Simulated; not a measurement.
Input and command of a plane-wave DFT calculation:

```yaml
crystal:
  lattice:
    - [3.1543023399, 0.0, 0.0]
    - [-1.57715117, 2.7317059575, 0.0]
    - [0.0, 0.0, 27.3513688488]
  atoms:
    - { symbol: Mo, position: [1.0, 1.0, 0.1252132542] }
    - { symbol: W, position: [1.0, 1.0, 0.5689380812] }
    - { symbol: W, position: [0.3333333333, 0.6666666667, 0.3467956917] }
    - { symbol: S, position: [1.0, 1.0, 0.4043713097] }
    - { symbol: S, position: [0.3333333333, 0.6666666667, 0.0679311692] }
    - { symbol: S, position: [0.3333333333, 0.6666666667, 0.5113386871] }
    - { symbol: S, position: [0.3333333333, 0.6666666667, 0.1824307837] }
    - { symbol: S, position: [0.3333333333, 0.6666666667, 0.6266063463] }
    - { symbol: S, position: [1.0, 1.0, 0.2892146768] }
    - { symbol: Li, position: [0.0, 0.0, 0.84375] }
basis:
  ecutwfc: 420
kpoints:
  mp_grid: { grid: [12, 12, 2] }
hamiltonian:
  xc: pbe
  dispersion: d3bj
scf:
  occupations: { method: gaussian, width: 0.1 }
output:
  forces: true
  stress: true
  eigenvalues: true
  write_density: true
  write_potential: true
  elf: true
  volumetric_format: npy
relax:
  adjacent_minimum: "off"
  f_tol: 0.025
  max_steps: 70
  cell: { stress_tol: 0.12 }
```

```bash
dft run input.yaml --threads 2 --pin off --max-ram 5120MiB --backend cpu --events-out ev --progress --plain --runs-dir out
```

Processor: AMD EPYC 9R14 (Zen 4), 2 threads, on a host shared with other jobs.

**Question.** How long does it run, and how much memory does it take?

**Answer.** About 8.4 min on 2 threads of AMD EPYC 9R14 (Zen 4) (shared host), peak memory 0.81 GiB. It solves 51 bands at 38 k points (the mesh reduced by symmetry) with about 3147 plane waves (on the last cell), in 328 SCF iterations over 31 ionic steps.
